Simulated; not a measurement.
Zr$_{2}$Ni, one cell by several methods

```xyz
6
Lattice="-3.2385 3.2385 2.6205 3.2385 -3.2385 2.6205 3.2385 3.2385 -2.6205" Properties=species:S:1:pos:R:3 pbc="T T T"
Zr    4.2936    1.0551    0.0000
Zr    2.1834    1.0551    2.6205
Zr   -1.0551    2.1834    2.6205
Zr    1.0551    2.1834    0.0000
Ni    0.0000    0.0000    3.9307
Ni    0.0000    0.0000    1.3102
```

Atom numbers follow the list: Zr1, Zr2, Zr3, Zr4, Ni5, Ni6.

Conventional cell: a = 6.477 Å, b = 6.477 Å, c = 5.241 Å, α = 90.00°, β = 90.00°, γ = 90.00°. Around Zr (atom 1) lie 4 Ni at 2.76 Å and 3 Zr at 2.98 to 3.07 Å. Ni (atom 5) is surrounded by 2 Ni at 2.62 Å and 8 Zr at 2.76 Å.

The cell is COD entry 2310220, as deposited and not checked against the literature; nothing was relaxed.

Methods: DFT, PBE, PAW with the program's default frozen-core files, scalar-relativistic; DFT, PBE, all-electron LAPW, scalar-relativistic.

For PAW: a Γ-centred 7×7×6 k mesh, Fermi–Dirac smearing of 0.05 eV, cutoff 420 eV, spin-polarised from start moments Ni5 1.5, Ni6 1.5 μB (the moments died away, and the run ended non-magnetic); this mesh doesn't keep the crystal's whole symmetry, which leaves small spurious terms. LAPW targets a basis error of 0.5 meV/atom. The runs share mesh, smearing and spin set-up. Plane-wave (PAW) pressures include the program's estimate of the Pulay term.

Stress and pressure are positive in compression.

Levels count from the Fermi level.

PAW results:

```json
{"quantity": "pressure (GPa)", "PAW": "0.91"}
{"quantity": "stress xx (GPa)", "PAW": "1.09"}
{"quantity": "stress zz (GPa)", "PAW": "0.55"}
{"quantity": "force on Zr1, y (eV/Å)", "PAW": "0.022"}
{"quantity": "highest filled level at M (eV)", "PAW": "-0.043"}
{"quantity": "lowest empty level at M (eV)", "PAW": "0.884"}
{"quantity": "highest filled level at Z0 (eV)", "PAW": "-0.002"}
{"quantity": "lowest empty level at Z0 (eV)", "PAW": "0.927"}
{"quantity": "highest filled level at X (eV)", "PAW": "-0.443"}
{"quantity": "lowest empty level at X (eV)", "PAW": "0.281"}
```

Q: What does LAPW (all electrons) give for the same quantities?

A: 
```csv
quantity,LAPW
pressure (GPa),0.90
stress xx (GPa),1.08
stress zz (GPa),0.55
"force on Zr1, y (eV/Å)",0.023
highest filled level at M (eV),-0.043
lowest empty level at M (eV),0.884
highest filled level at Z0 (eV),-0.001
lowest empty level at Z0 (eV),0.927
highest filled level at X (eV),-0.443
lowest empty level at X (eV),0.282
```

Of two timed runs behind this (inputs of 6 atoms), the shorter took 57 s of wall time and the longer 5.3 min, on 2 threads (processor not recorded). The program was a development build.
